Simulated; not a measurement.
# Course of a relaxation: Zr2AlC

The cell of Zr2AlC is invented: random cell by space group and Wyckoff sites (Immm, No. 71). Its size is a rough estimate.

```yaml
crystal:
  lattice:
    - [-2.10875, 2.26639, 3.61579]
    - [2.10875, -2.26639, 3.61579]
    - [2.10875, 2.26639, -3.61579]
  atoms:
    - { symbol: Zr, position: [0.00000, 0.50000, 0.50000] }
    - { symbol: Zr, position: [0.50000, 0.00000, 0.50000] }
    - { symbol: Al, position: [0.00000, 0.00000, 0.00000] }
    - { symbol: C, position: [0.50000, 0.50000, 0.00000] }
```

Method: DFT PBE, scalar-relativistic, plane waves, PAW. Cutoff 420 eV, Gaussian smearing, Γ-centred meshes. Cell and atoms relax first on a coarse mesh and then on a finer one. In between, the cell is made exact in the group found at 0.06 Å. In metals the finer mesh still leaves noise of several meV/atom or more. The steps can't lower the symmetry of their start. No spin polarisation in the relaxation; trial moments died out in a coarse test.

Steps on the 6×6×6 mesh (4 atoms, 12 steps). The free energy counts from the last step; some steps are skipped; the plane-wave basis is renewed at times, which shifts energy and pressure.

```tsv
step	ΔF (meV/atom)	V (Å³/atom)	P (GPa)
1	1396.5	17.28	50.95
2	799.1	18.77	30.16
3	441.4	20.02	15.45
5	86.8	20.26	0.91
6	30.0	19.59	-0.08
7	15.9	19.09	0.03
8	15.1	18.92	0.20
10	0.6	18.98	0.81
11	0.1	19.12	-0.01
12	0.0	19.12	-0.01
```

The relaxed structure, after a last relaxation on the converged mesh:

```
Zr Al C
1.0
    -2.56052    2.56052    2.91325
     2.56052   -2.56052    2.91325
     2.56052    2.56052   -2.91325
Zr Al C
2 1 1
Direct
  0.00000 0.50000 0.50000
  0.50000 0.00000 0.50000
  0.00000 0.00000 0.00000
  0.50000 0.50000 0.00000
```

The symmetry goes from Immm (No. 71) to I4/mmm (No. 139). The volume per atom grows by 10.5 %, from 17.3 to 19.1 Å³. The shortest distance goes from 2.11 Å (Zr–Al and Zr–C) to 2.56 Å (Zr–Al and Zr–C). The energy falls by about 1.4 eV/atom (the start's value is from the coarse mesh). Around Zr lie 2 Al at 2.56 Å, 2 C at 2.56 Å, 2 Zr at 2.91 Å and 4 Zr at 3.62 Å; around Al lie 4 Zr at 2.56 Å and 2 C at 2.91 Å; around C lie 4 Zr at 2.56 Å and 2 Al at 2.91 Å.

| Quantity | Value |
| --- | --- |
| Volume per atom | 19.10 Å³ |
| Density | 4.81 g/cm³ |
| Energy over the elements | +0.97 eV/atom |
| Gap on the 12×12×12 mesh of the 4-atom cell | 0 eV (a metal) |

Energies over the elements count from the elements' standard structures at the same level, with no fitted energy shifts.

The last run used Gaussian smearing of 0.10 eV. The reference form of C is held partly by dispersion forces, which this level lacks. A structure relaxed within its symmetry needn't be a true minimum. In all, the 3 runs took 45 s on 1 thread of AMD EPYC 9R45 96-Core Processor (Zen 5), on a shared host. Another cell of Zr2AlC relaxed alike, in P6_3/mmc (a Materials Project cell), lies 1.64 eV/atom lower, so this cell isn't the stable form at this level.
